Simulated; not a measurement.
SiHCl3 on the (111) surface of GaAs, space group F-43m (No. 216) (top face towards +c; held atoms: 1, 2, 3, 4, 5, 6, 7, 8), one molecule per 55.8 Å². Starting structure (upright, lowest atom Cl over a top Ga site; the molecule's atoms stand last):

```
CELL_PARAMETERS angstrom
8.02671 0.00000 0.00000
-4.01336 6.95134 0.00000
0.00000 0.00000 25.20381
ATOMIC_POSITIONS crystal
As 0.50000 0.00000 0.31741
As 0.50000 0.50000 0.31741
As 0.00000 0.00000 0.31741
As 0.00000 0.50000 0.31741
Ga 0.16667 0.83333 0.34992
Ga 0.16667 0.33333 0.34992
Ga 0.66667 0.83333 0.34992
Ga 0.66667 0.33333 0.34992
As 0.66667 0.83333 0.45712
As 0.66667 0.33333 0.45712
As 0.16667 0.83333 0.45712
As 0.16667 0.33333 0.45712
Ga 0.33333 0.66667 0.47968
Ga 0.33333 0.16667 0.47968
Ga 0.83333 0.66667 0.47968
Ga 0.83333 0.16667 0.47968
Cl 0.33333 0.66667 0.61220
Si 0.10266 0.46250 0.65752
Cl 0.00190 0.18871 0.62485
Cl 0.19451 0.46648 0.73550
H 0.94693 0.50863 0.65752
```

Computed with an electronic-structure code, DFT PBE+D3(BJ), scalar-relativistic, plane waves, PAW. Plane waves to 420 eV, a k mesh through Γ of 2×2×1 on the computed 21-atom cell and Gaussian smearing (0.05 eV); no spin polarisation. A dipole correction removes the field between periodic images along c.

E_ads is per molecule, from the clean relaxed slab and the free relaxed molecule; negative means bound; no zero-point or thermal terms, forces under 0.04 eV/Å, and the free molecule is spin-polarised where open-shell. Heights count from the highest slab atom.

Q: What does it relax to?

A: E_ads = -0.44 eV; the molecule stays whole. Final structure after 28 steps:

```yaml
crystal:
  lattice:
    - [8.02671, 0.00000, 0.00000]
    - [-4.01336, 6.95134, 0.00000]
    - [0.00000, 0.00000, 25.20381]
  atoms:
    - { symbol: As, position: [0.50000, 0.00000, 0.31741] }
    - { symbol: As, position: [0.50000, 0.50000, 0.31741] }
    - { symbol: As, position: [0.00000, 0.00000, 0.31741] }
    - { symbol: As, position: [0.00000, 0.50000, 0.31741] }
    - { symbol: Ga, position: [0.16667, 0.83333, 0.34992] }
    - { symbol: Ga, position: [0.16667, 0.33333, 0.34992] }
    - { symbol: Ga, position: [0.66667, 0.83333, 0.34992] }
    - { symbol: Ga, position: [0.66667, 0.33333, 0.34992] }
    - { symbol: As, position: [0.66769, 0.83252, 0.45603] }
    - { symbol: As, position: [0.66242, 0.33342, 0.45744] }
    - { symbol: As, position: [0.16615, 0.83732, 0.45746] }
    - { symbol: As, position: [0.16626, 0.33365, 0.45624] }
    - { symbol: Ga, position: [0.33341, 0.66882, 0.47561] }
    - { symbol: Ga, position: [0.33117, 0.16858, 0.48240] }
    - { symbol: Ga, position: [0.83307, 0.66654, 0.47981] }
    - { symbol: Ga, position: [0.83124, 0.16659, 0.47582] }
    - { symbol: Cl, position: [0.33972, 0.59158, 0.60965] }
    - { symbol: Si, position: [0.04525, 0.46015, 0.60690] }
    - { symbol: Cl, position: [0.92704, 0.16708, 0.61144] }
    - { symbol: Cl, position: [0.94987, 0.55149, 0.66953] }
    - { symbol: H, position: [0.98575, 0.51150, 0.55685] }
```

Each end is the local minimum that its start leads to. This ideal cut of an insulator has dangling bonds and is metallic here; real surfaces reconstruct or are passivated, and bind more weakly.

Wall-clock times, where recorded: PBE+D3(BJ) cell relaxation (2 atoms), 5.2 s; PBE+D3(BJ) single point (3 runs, 5 to 21 atoms), 5.2 to 25 s each; PBE+D3(BJ) relaxation (4 runs, 16 to 21 atoms), 44 s to 10 min each. They ran on 4 threads of various Intel Xeon processors. Launch command: `dft run input.yaml --threads 4 --pin off --max-ram 10240MiB --backend cpu --events-out ev --progress --plain --runs-dir out`. This isn't a like-for-like benchmark. The hosts were shared, so the times are rough. The program was a development build.
